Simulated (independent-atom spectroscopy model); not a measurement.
## Simulated characterisation of ZrAg

Density 8.326 g/cm³ (from a cell in the Crystallography Open Database); formula mass 199 g/mol; mass fractions Zr 45.8 %, Ag 54.2 %.

**X-ray optical constants.** With n = 1 − δ + iβ, δ and β are computed by summing Henke factors over the formula unit; they are rough near edges. The attenuation length counts photoabsorption alone, and no critical angle is given where β exceeds 0.3 δ.

```csv
hν (eV),δ,β,attenuation length (μm),critical angle (°)
91.84,7.119e-02,3.631e-02,0.0296,–
183.3,1.031e-02,2.906e-03,0.185,8.23
676.8,2.209e-03,1.568e-03,0.0929,–
1470,5.988e-04,1.336e-04,0.502,1.98
1740,4.220e-04,7.514e-05,0.755,1.66
2130,2.614e-04,3.731e-05,1.24,1.31
2984.3,1.465e-04,3.060e-05,1.08,0.981
4510.8,7.201e-05,1.457e-05,1.50,0.688
```

The total electron density is 2.19 per Å³.

**Photon attenuation.** Computed as the mass-weighted sum of elemental attenuation coefficients from the Elam tables.

| hν (keV) | μ/ρ (cm²/g) | half-value layer (mm) | photo (%) | coherent (%) | incoherent (%) |
| --- | --- | --- | --- | --- | --- |
| 5 | 618.2 | 0.00135 | 99.3 | 0.7 | 0.0 |
| 8.97 | 131.9 | 0.00631 | 98.0 | 2.0 | 0.0 |
| 17.48 | 21.75 | 0.0383 | 93.8 | 5.8 | 0.4 |
| 30 | 31.27 | 0.0266 | 97.8 | 1.9 | 0.3 |
| 34.5 | 21.61 | 0.0385 | 97.2 | 2.2 | 0.5 |
| 40 | 14.53 | 0.0573 | 96.6 | 2.7 | 0.8 |
| 50 | 7.947 | 0.105 | 95.1 | 3.4 | 1.5 |
| 122.1 | 0.7523 | 1.11 | 77.1 | 7.7 | 15.1 |
| 142 | 0.5284 | 1.58 | 70.6 | 8.4 | 21.0 |
| 150 | 0.4677 | 1.78 | 68.0 | 8.6 | 23.5 |

**Photoelectron survey.** Simulated survey. Each area is atoms × Dirac-Hartree-Slater cross section × dipole angular factor (unpolarised light) × TPP-2M mean free path, with flat transmission and tabulated elemental binding energies, so there are no chemical shifts. The TPP-2M gap parameter is set to 0, which shortens the paths if the solid is an insulator. Listed are full shells bound by more than 14 eV, with kinetic energy above 150 eV and area above 1 % of the strongest (a doublet is listed only if both partners pass the cuts on binding and kinetic energy, and then whole if its stronger partner passes 1 %); Auger lines and the 2s levels of N, O and F are left out, and shallow levels are bands in real solids.

Conditions: photon energy 1486.7 eV, 54.7° between source and analyser.

| binding energy (eV) | assignment | relative intensity |
| --- | --- | --- |
| 27.1 | Zr 4p3/2 | 8.0 |
| 28.5 | Zr 4p1/2 | 4.1 |
| 50.6 | Zr 4s | 4.2 |
| 58.3 | Ag 4p3/2 | 15.6 |
| 63.7 | Ag 4p1/2 | 8.0 |
| 97.0 | Ag 4s | 7.2 |
| 178.8 | Zr 3d5/2 | 44.0 |
| 181.1 | Zr 3d3/2 | 30.2 |
| 329.8 | Zr 3p3/2 | 50.2 |
| 343.5 | Zr 3p1/2 | 25.6 |
| 368.3 | Ag 3d5/2 | 100.0 |
| 374.0 | Ag 3d3/2 | 68.8 |
| 430.3 | Zr 3s | 19.5 |
| 573.0 | Ag 3p3/2 | 66.9 |
| 603.8 | Ag 3p1/2 | 32.5 |
| 719.0 | Ag 3s | 21.7 |

**Electron-excited X-ray lines.** Simulated for a thin foil from relativistic binary-encounter-Bethe cross sections with tabulated yields, Coster-Kronig feeding and branching; no absorption or detector response. Only a fixed set of main lines is modelled (Kα, Kβ; from Sc Lℓ, Lη, Lα, Lβ1-4,6,15, Lγ1-3; from Gd Mα and Mβ, which are rough), and Siegbahn partners within 80 eV are merged at their weighted mean. Lines under 0.5 % are left out.

Conditions: 100 keV beam, spectrum up to 40 keV.

```csv
energy (keV),assignment,relative intensity
1.792,Zr Lℓ,3.9
1.876,Zr Lη,1.4
2.042,"Zr Lα1,2",100.0
2.124,Zr Lβ1,41.2
2.171,Zr Lβ6,0.63
2.196,"Zr Lβ3,4",6.5
2.219,"Zr Lβ2,15",1.2
2.304,Zr Lγ1,0.51
2.503,"Zr Lγ2,3",0.95
2.634,Ag Lℓ,3.5
2.806,Ag Lη,1.1
2.984,"Ag Lα1,2",94.7
3.151,Ag Lβ1,35.9
3.223,"Ag Lβ3,4",8.8
3.256,Ag Lβ6,0.67
3.348,"Ag Lβ2,15",8.7
3.520,Ag Lγ1,3.4
3.747,"Ag Lγ2,3",1.6
15.691,Zr Kα2,14.0
15.775,Zr Kα1,26.7
17.662,"Zr Kβ1,3",6.7
17.969,Zr Kβ2,0.95
21.990,Ag Kα2,8.2
22.163,Ag Kα1,15.4
24.932,"Ag Kβ1,3",4.2
25.456,Ag Kβ2,0.72
```
